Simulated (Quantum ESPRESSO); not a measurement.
A run of Quantum ESPRESSO 7.5 is set up as follows.

File pw.in:

```
&CONTROL
  calculation = 'vc-relax'
  prefix = 'pwscf'
  outdir = './tmp'
  pseudo_dir = './pseudo'
  tprnfor = .true.
  tstress = .true.
  disk_io = 'low'
  nstep = 40
  forc_conv_thr = 0.0004
  etot_conv_thr = 1d-05
/
&SYSTEM
  ibrav = 0
  nat = 2
  ntyp = 2
  ecutwfc = 69
  ecutrho = 506
  nbnd = 20
  input_dft = 'pbesol'
  occupations = 'smearing'
  smearing = 'fd'
  degauss = 0.00367493
/
&ELECTRONS
  conv_thr = 4d-10
  electron_maxstep = 120
  mixing_beta = 0.5
/
&IONS
  ion_dynamics = 'bfgs'
/
&CELL
  cell_dynamics = 'bfgs'
  press = 0
  press_conv_thr = 0.3
/
ATOMIC_SPECIES
Hg   200.5920 Hg_ONCV_PBE-1.0.oncvpsp.upf
S     32.0600 s_pbe_v1.4.uspp.F.UPF
CELL_PARAMETERS bohr
   0.0000000000    5.2737815282    5.2737815282
   5.2737815282    0.0000000000    5.2737815282
   5.2737815282    5.2737815282    0.0000000000
ATOMIC_POSITIONS bohr
Hg     0.0000000000    0.0000000000    0.0000000000
S      5.2737815282    5.2737815282    5.2737815282
K_POINTS automatic
8 8 8 0 0 0
```

Potentials or basis: SSSP 1.3 efficiency PBE.

Command:

```bash
$ OMP_NUM_THREADS=1 pw.x -in pw.in > pw.out
```

(1) What does it give for the relaxed cell?

(2) What does it give for the space group after relaxing (to 0.05 Å)?

Answers

(1) a = 3.851 Å, b = 3.851 Å, c = 3.851 Å, α = 60.00°, β = 60.00°, γ = 60.00°.

(2) Fm-3m (No. 225).

The PBEsol cell relaxation behind this (2 atoms in its input) took 3.3 min on one thread of Arm Neoverse V1. The host was shared with other jobs.
